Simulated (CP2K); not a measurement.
# Cu2O (Cuprite) (Pn-3m) in CP2K: notebook, part 2 of 2

CP2K 2026.2. Earlier steps stand in the parts before.

## Step 3: Band structure, PBE

cu2o_bands.inp

```
&GLOBAL
  PROJECT cu2o_bands
  RUN_TYPE ENERGY_FORCE
  PRINT_LEVEL LOW
&END GLOBAL
&FORCE_EVAL
  METHOD QS
  STRESS_TENSOR ANALYTICAL
  &DFT
    BASIS_SET_FILE_NAME BASIS_MOLOPT
    POTENTIAL_FILE_NAME GTH_POTENTIALS
    &MGRID
      CUTOFF 700
      REL_CUTOFF 60
      NGRIDS 5
    &END MGRID
    &QS
      METHOD GPW
      EPS_DEFAULT 1.0E-9
    &END QS
    &KPOINTS
      SCHEME MONKHORST-PACK 6 6 6
      GAMMA_CENTERED T
      SYMMETRY T
      SYMMETRY_BACKEND SPGLIB
    &END KPOINTS
    &SCF
      SCF_GUESS ATOMIC
      EPS_SCF 1.0E-6
      MAX_SCF 100
      ADDED_MOS 30
      CHOLESKY OFF
      EPS_EIGVAL 1.0E-7
      &DIAGONALIZATION ON
        ALGORITHM STANDARD
      &END DIAGONALIZATION
      &MIXING ON
        METHOD BROYDEN_MIXING
        ALPHA 0.4
        BETA 1.5
        NBUFFER 8
      &END MIXING
      &SMEAR ON
        METHOD FERMI_DIRAC
        ELECTRONIC_TEMPERATURE 580.23
      &END SMEAR
    &END SCF
    &XC
      &XC_FUNCTIONAL PBE
      &END XC_FUNCTIONAL
    &END XC
    &PRINT
      &KPOINTS ON
      &END KPOINTS
      &MULLIKEN ON
      &END MULLIKEN
      &MO ON
        ENERGIES T
        OCCUPATION_NUMBERS T
        &EACH
          QS_SCF 0
        &END EACH
        ADD_LAST NUMERIC
      &END MO
      &BAND_STRUCTURE
        FILE_NAME bands.bs
        ADDED_MOS 4
        &KPOINT_SET
          UNITS B_VECTOR
          NPOINTS 8
          SPECIAL_POINT GAMMA 0.00000000 0.00000000 0.00000000
          SPECIAL_POINT X 0.00000000 0.50000000 0.00000000
          SPECIAL_POINT M 0.50000000 0.50000000 0.00000000
          SPECIAL_POINT GAMMA 0.00000000 0.00000000 0.00000000
          SPECIAL_POINT R 0.50000000 0.50000000 0.50000000
          SPECIAL_POINT X 0.00000000 0.50000000 0.00000000
        &END KPOINT_SET
        &KPOINT_SET
          UNITS B_VECTOR
          NPOINTS 8
          SPECIAL_POINT M 0.50000000 0.50000000 0.00000000
          SPECIAL_POINT R 0.50000000 0.50000000 0.50000000
        &END KPOINT_SET
      &END BAND_STRUCTURE
    &END PRINT
  &END DFT
  &SUBSYS
    &CELL
      A 4.2600000000 0.0000000000 0.0000000000
      B 0.0000000000 4.2600000000 0.0000000000
      C 0.0000000000 0.0000000000 4.2600000000
      PERIODIC XYZ
    &END CELL
    &COORD
      SCALED
      Cu  0.7500000000 0.2500000000 0.7500000000
      Cu  0.7500000000 0.7500000000 0.2500000000
      Cu  0.2500000000 0.7500000000 0.7500000000
      Cu  0.2500000000 0.2500000000 0.2500000000
      O   0.5000000000 0.5000000000 0.5000000000
      O   0.0000000000 0.0000000000 0.0000000000
    &END COORD
    &KIND Cu
      BASIS_SET DZVP-MOLOPT-SR-GTH-q11
      POTENTIAL GTH-PBE-q11
    &END KIND
    &KIND O
      BASIS_SET DZVP-MOLOPT-SR-GTH-q6
      POTENTIAL GTH-PBE-q6
    &END KIND
    &PRINT
      &ATOMIC_COORDINATES ON
      &END ATOMIC_COORDINATES
      &CELL ON
      &END CELL
      &SYMMETRY ON
      &END SYMMETRY
    &END PRINT
  &END SUBSYS
  &PRINT
    &FORCES ON
    &END FORCES
    &STRESS_TENSOR ON
    &END STRESS_TENSOR
  &END PRINT
&END FORCE_EVAL
```

Potentials or basis: GTH_POTENTIALS Cu GTH-PBE-q11, O GTH-PBE-q6; DZVP-MOLOPT-SR-GTH basis.

Started as:

```console
$ OMP_NUM_THREADS=1 cp2k.psmp -i cu2o_bands.inp -o cu2o_bands.out
```

cu2o_bands.out:

```text

 CP2K| version string:                                       CP2K version 2026.2
 CP2K| Input file name                                            cu2o_bands.inp

 GLOBAL| Force Environment number                                              1
 GLOBAL| Basis set file name                                        BASIS_MOLOPT
 GLOBAL| Potential file name                                      GTH_POTENTIALS
 GLOBAL| MM Potential file name                                     MM_POTENTIAL
 GLOBAL| Coordinate file name                                      __STD_INPUT__
 GLOBAL| Method name                                                        CP2K
 GLOBAL| Project name                                                 cu2o_bands
 GLOBAL| Run type                                                   ENERGY_FORCE
 GLOBAL| FFT library                                                       FFTW3
[... 8 lines left out ...]
 GLOBAL| CPU model name                                                  UNKNOWN

 CELL| Volume [angstrom^3]:                                            77.308776
 CELL| Vector a [angstrom]:       4.260     0.000     0.000   |a| =     4.260000
 CELL| Vector b [angstrom]:       0.000     4.260     0.000   |b| =     4.260000
 CELL| Vector c [angstrom]:       0.000     0.000     4.260   |c| =     4.260000
 CELL| Angle (b,c), alpha [degree]:                                    90.000000
 CELL| Angle (a,c), beta  [degree]:                                    90.000000
 CELL| Angle (a,b), gamma [degree]:                                    90.000000
 CELL| Numerically orthorhombic:                                             YES
 CELL| Periodicity                                                           XYZ

[... 1063 lines left out ...]

 KPOINTS| Band Structure Calculation
 KPOINTS| Number of k-point sets                                               2
 KPOINTS| Number of added MOs/bands                                            4
 KPOINTS| Number of k-points in set    1                                      41
 KPOINTS| In units of b-vector [2pi/Bohr]
 KPOINTS| Special point     1       GAMMA     0.000000     0.000000     0.000000
 KPOINTS| Special point     2           X     0.000000     0.500000     0.000000
 KPOINTS| Special point     3           M     0.500000     0.500000     0.000000
 KPOINTS| Special point     4       GAMMA     0.000000     0.000000     0.000000
 KPOINTS| Special point     5           R     0.500000     0.500000     0.500000
 KPOINTS| Special point     6           X     0.000000     0.500000     0.000000
 KPOINTS| Number of k-points in set    2                                       9
 KPOINTS| In units of b-vector [2pi/Bohr]
 KPOINTS| Special point     1           M     0.500000     0.500000     0.000000
 KPOINTS| Special point     2           R     0.500000     0.500000     0.500000

 ENERGY| Total FORCE_EVAL ( QS ) energy [hartree]           -224.513546927700617

 FORCES| Atomic forces [hartree/bohr]
 FORCES|   Atom     x               y               z               |f|
 FORCES|      1  7.81425588E-08  6.50540134E-08  7.90509200E-08   1.28791817E-07
 FORCES|      2  2.42572725E-08  2.43994462E-08  1.19789077E-07   1.24632143E-07
 FORCES|      3  6.35291577E-08  7.96717999E-08  8.01309335E-08   1.29632234E-07
 FORCES|      4  1.22143604E-07  1.22018244E-07  1.23279405E-07   2.12144581E-07
 FORCES|      5 -8.13754882E-09 -2.13360019E-09 -6.57806642E-08   6.63164213E-08
 FORCES|      6  9.74396021E-09  3.48817854E-10 -4.64217344E-08   4.74346272E-08
 FORCES| Sum     2.89679004E-07  2.89358721E-07  2.90047936E-07
 FORCES| Total atomic force                                       5.01767077E-07

 STRESS| Analytical stress tensor [bar]
 STRESS|                        x                   y                   z
 STRESS|      x        6.21024297141E+04   7.12397955317E-02   3.90951851915E-02
 STRESS|      y        7.12397955317E-02   6.21024435751E+04   6.55212671769E-02
 STRESS|      z        3.90951851915E-02   6.55212671769E-02   6.21024381454E+04
 STRESS| 1/3 Trace                                             6.21024371449E+04
 STRESS| Determinant                                           2.39511257995E+14

 STRESS| Eigenvectors and eigenvalues of the analytical stress tensor [bar]
 STRESS|                        1                   2                   3
 STRESS| Eigenvalues   6.21023595233E+04   6.21023957900E+04   6.21025561213E+04
 STRESS|      x           0.569848052754     -0.624686128691      0.533891784347
 STRESS|      y          -0.748081712311     -0.125488768659      0.651633578514
 STRESS|      z           0.340069034872      0.770726806049      0.538825799271
```

bands.bs:

```text
# Set 1: 6 special points, 41 k-points, 62 bands
#  Special point 1          0.00000000     0.00000000     0.00000000  GAMMA
#  Special point 2          0.00000000     0.50000000     0.00000000  X
#  Special point 3          0.50000000     0.50000000     0.00000000  M
#  Special point 4          0.00000000     0.00000000     0.00000000  GAMMA
#  Special point 5          0.50000000     0.50000000     0.50000000  R
#  Special point 6          0.00000000     0.50000000     0.00000000  X
#  Point 1      Spin 1:     0.00000000     0.00000000     0.00000000       0.02439024
#   Band    Energy [eV]     Occupation
       1   -15.89432813     2.00000000
       2   -15.17517427     2.00000000
       3    -2.99235573     2.00000000
       4    -2.99235555     2.00000000
       5    -2.99235504     2.00000000
       6    -0.53407676     2.00000000
[... 1462 lines left out ...]
      61    43.08397393     0.00000000
      62    43.32147526     0.00000000
#  Point 24     Spin 1:     0.06250000     0.06250000     0.00000000       0.02439024
#   Band    Energy [eV]     Occupation
       1   -15.88031961     2.00000000
       2   -15.18822172     2.00000000
       3    -2.99485029     2.00000000
       4    -2.96402103     2.00000000
       5    -2.94129781     2.00000000
       6    -0.82344307     2.00000000
[... 15 lines left out ...]
      22     2.43818638     2.00000000
      23     2.87572965     2.00000000
```

Results:

```
Free energy             : -6109.3243 eV
Pressure                : 6.2 GPa
Band gap on the k mesh  : 0.47 eV, direct
Band gap along the path : 0.47 eV, direct
Mulliken charges        : Cu +0.21; O -0.42 e
```

Levels at the corners of the path, in eV from the valence-band top:
```tsv
point	band 25	band 26	band 27	band 28	band 29	band 30	band 31	band 32
Γ	-1.41	0.00	0.00	0.00	0.47	1.35	1.35	8.33
X	-1.35	-1.35	-0.38	-0.38	2.27	2.27	4.41	4.41
M	-1.37	-1.37	-0.64	-0.64	1.98	1.98	3.92	3.92
Γ	-1.41	0.00	0.00	0.00	0.47	1.35	1.35	8.33
R	-1.01	-0.54	-0.54	-0.54	2.55	2.55	2.55	5.00
X	-1.35	-1.35	-0.38	-0.38	2.27	2.27	4.41	4.41
M	-1.37	-1.37	-0.64	-0.64	1.98	1.98	3.92	3.92
R	-1.01	-0.54	-0.54	-0.54	2.55	2.55	2.55	5.00
```

Caveat: Mulliken charges move with the basis; the basis of atomic orbitals isn't converged, which shifts pressures, moduli and gaps.

## Step 4: Band structure, PBE

cu2o_bands.inp, as its differences from that of step 3:

```diff
@@ -9,4 +9,4 @@
   &DFT
-    BASIS_SET_FILE_NAME BASIS_MOLOPT
-    POTENTIAL_FILE_NAME GTH_POTENTIALS
+    BASIS_SET_FILE_NAME BASIS_MOLOPT_UZH
+    POTENTIAL_FILE_NAME POTENTIAL_UZH
     &MGRID
@@ -103,3 +103,3 @@
     &KIND Cu
-      BASIS_SET DZVP-MOLOPT-SR-GTH-q11
+      BASIS_SET DZVP-MOLOPT-PBE-GTH-q11
       POTENTIAL GTH-PBE-q11
@@ -107,3 +107,3 @@
     &KIND O
-      BASIS_SET DZVP-MOLOPT-SR-GTH-q6
+      BASIS_SET DZVP-MOLOPT-PBE-GTH-q6
       POTENTIAL GTH-PBE-q6
```

Potentials or basis: POTENTIAL_UZH Cu GTH-PBE-q11, O GTH-PBE-q6; DZVP-MOLOPT-PBE-GTH basis.

Started as:

```console
$ OMP_NUM_THREADS=1 cp2k.psmp -i cu2o_bands.inp -o cu2o_bands.out
```

cu2o_bands.out:

```text

 CP2K| version string:                                       CP2K version 2026.2
 CP2K| Input file name                                            cu2o_bands.inp

 GLOBAL| Force Environment number                                              1
 GLOBAL| Basis set file name                                    BASIS_MOLOPT_UZH
 GLOBAL| Potential file name                                       POTENTIAL_UZH
 GLOBAL| MM Potential file name                                     MM_POTENTIAL
 GLOBAL| Coordinate file name                                      __STD_INPUT__
 GLOBAL| Method name                                                        CP2K
 GLOBAL| Project name                                                 cu2o_bands
 GLOBAL| Run type                                                   ENERGY_FORCE
 GLOBAL| FFT library                                                       FFTW3
[... 8 lines left out ...]
 GLOBAL| CPU model name                                                  UNKNOWN

 CELL| Volume [angstrom^3]:                                            77.308776
 CELL| Vector a [angstrom]:       4.260     0.000     0.000   |a| =     4.260000
[... 1089 lines left out ...]

 ENERGY| Total FORCE_EVAL ( QS ) energy [hartree]           -223.171988773063418

 FORCES| Atomic forces [hartree/bohr]
 FORCES|   Atom     x               y               z               |f|
 FORCES|      1  1.46121142E-07  5.74465615E-08  1.47644515E-07   2.15523545E-07
 FORCES|      2  3.17634620E-08  3.08280361E-08  1.73740765E-07   1.79290655E-07
 FORCES|      3  5.67427390E-08  1.47034699E-07  1.47960134E-07   2.16173871E-07
 FORCES|      4  1.71878695E-07  1.70679259E-07  1.73424588E-07   2.97909017E-07
 FORCES|      5 -7.35168668E-09 -6.51092245E-09 -1.25293329E-07   1.25677594E-07
 FORCES|      6  1.33051304E-08  5.42891220E-09 -9.79208298E-08   9.89696342E-08
 FORCES| Sum     4.12459481E-07  4.04906545E-07  4.19555843E-07
 FORCES| Total atomic force                                       7.14212321E-07

 STRESS| Analytical stress tensor [bar]
 STRESS|                        x                   y                   z
 STRESS|      x        5.36137094235E+04   8.63017501897E-02   7.22764793548E-02
 STRESS|      y        8.63017501897E-02   5.36136997150E+04   7.61225292082E-02
 STRESS|      z        7.22764793548E-02   7.61225292082E-02   5.36136804057E+04
 STRESS| 1/3 Trace                                             5.36136965148E+04
 STRESS| Determinant                                           1.54108734784E+14

 STRESS| Eigenvectors and eigenvalues of the analytical stress tensor [bar]
 STRESS|                        1                   2                   3
 STRESS| Eigenvalues   5.36136127732E+04   5.36136225182E+04   5.36138542528E+04
 STRESS|      x           0.190558546870     -0.766250706566      0.613634496180
 STRESS|      y          -0.746912995064      0.292463285267      0.597148394100
 STRESS|      z           0.637030939610      0.572123309661      0.516591231558
```

bands.bs:

```text
# Set 1: 6 special points, 41 k-points, 62 bands
#  Special point 1          0.00000000     0.00000000     0.00000000  GAMMA
#  Special point 2          0.00000000     0.50000000     0.00000000  X
#  Special point 3          0.50000000     0.50000000     0.00000000  M
#  Special point 4          0.00000000     0.00000000     0.00000000  GAMMA
#  Special point 5          0.50000000     0.50000000     0.50000000  R
#  Special point 6          0.00000000     0.50000000     0.00000000  X
#  Point 1      Spin 1:     0.00000000     0.00000000     0.00000000       0.02439024
#   Band    Energy [eV]     Occupation
       1   -15.83162018     2.00000000
       2   -15.12075078     2.00000000
       3    -2.91138092     2.00000000
       4    -2.91138072     2.00000000
       5    -2.91137677     2.00000000
       6    -0.48847133     2.00000000
[... 1462 lines left out ...]
      61    39.40308685     0.00000000
      62    40.49430475     0.00000000
#  Point 24     Spin 1:     0.06250000     0.06250000     0.00000000       0.02439024
#   Band    Energy [eV]     Occupation
       1   -15.81787839     2.00000000
       2   -15.13377698     2.00000000
       3    -2.91500916     2.00000000
       4    -2.88292957     2.00000000
       5    -2.86083364     2.00000000
       6    -0.76612668     2.00000000
[... 15 lines left out ...]
      22     2.71481491     2.00000000
      23     3.17123283     2.00000000
```

Results:

| Property | Result |
| --- | --- |
| Free energy | -6072.8187 eV |
| Pressure | 5.4 GPa |
| Band gap on the k mesh | 0.46 eV, direct |
| Band gap along the path | 0.46 eV, direct |
| Mulliken charges | Cu +0.23; O -0.46 e |

Levels at the corners of the path, in eV from the valence-band top:
```tsv
point	band 25	band 26	band 27	band 28	band 29	band 30	band 31	band 32
Γ	-1.36	0.00	0.00	0.00	0.46	1.16	1.16	8.43
X	-1.37	-1.37	-0.38	-0.38	2.19	2.19	4.30	4.30
M	-1.39	-1.39	-0.64	-0.64	1.88	1.88	3.81	3.81
Γ	-1.36	0.00	0.00	0.00	0.46	1.16	1.16	8.43
R	-0.97	-0.54	-0.54	-0.54	2.36	2.36	2.36	5.00
X	-1.37	-1.37	-0.38	-0.38	2.19	2.19	4.30	4.30
M	-1.39	-1.39	-0.64	-0.64	1.88	1.88	3.81	3.81
R	-0.97	-0.54	-0.54	-0.54	2.36	2.36	2.36	5.00
```

Caveat: Mulliken charges move with the basis; the basis of atomic orbitals isn't converged, which shifts pressures, moduli and gaps.

## Step 5: Summary

| potentials or basis | ADDED_MOS | gap on the mesh (eV) | pressure (GPa) |
| --- | --- | --- | --- |
| GTH_POTENTIALS Cu GTH-PBE-q11, O GTH-PBE-q6; SZV-MOLOPT-SR-GTH basis | [16] | 1.04 | 11.5 |
| GTH_POTENTIALS Cu GTH-PBE-q11, O GTH-PBE-q6; DZVP-MOLOPT-SR-GTH basis | [30] | 0.47 | 6.2 |
| POTENTIAL_UZH Cu GTH-PBE-q11, O GTH-PBE-q6; DZVP-MOLOPT-PBE-GTH basis | [30] | 0.46 | 5.4 |

Alike in all rows: task band structure; level PBE; no spin polarisation; cell as given; k mesh 6 × 6 × 6; smearing fermi-dirac 0.05 eV.

Caveats: the basis of atomic orbitals isn't converged, which shifts pressures, moduli and gaps; a minimal basis gives rough bond lengths, pressures and levels (some runs).

Absolute energies hang on the potentials; compare differences alone.

## Step 6: Comparison with measurements

Step 3. Measured gap of Cu2O: 2.17 eV (direct; quoted in “Importance of surface oxygen vacancies for ultrafast hot carrier relaxation and transport in Cu2O”, 2021, arxiv:2103.03167). This calculation gives 0.47 eV (-1.70 eV). So large a miss can be the level of theory's own, or it may mean another phase, state or a wrong row. The value is that of PBE in an atomic basis (GTH_POTENTIALS Cu GTH-PBE-q11, O GTH-PBE-q6; DZVP-MOLOPT-SR-GTH basis), whose error adds to the functional's,, without temperature or zero-point motion. Semilocal functionals fall short of measured gaps as a rule.

Step 4. Against the measured gap of Cu2O, 2.17 eV (direct; quoted in “Importance of surface oxygen vacancies for ultrafast hot carrier relaxation and transport in Cu2O”, 2021, arxiv:2103.03167), the calculated 0.46 eV is off by -1.71 eV. So large a miss can be the level of theory's own, or it may mean another phase, state or a wrong row. The value is that of PBE in an atomic basis (POTENTIAL_UZH Cu GTH-PBE-q11, O GTH-PBE-q6; DZVP-MOLOPT-PBE-GTH basis), whose error adds to the functional's,, without temperature or zero-point motion. Semilocal functionals fall short of measured gaps as a rule.
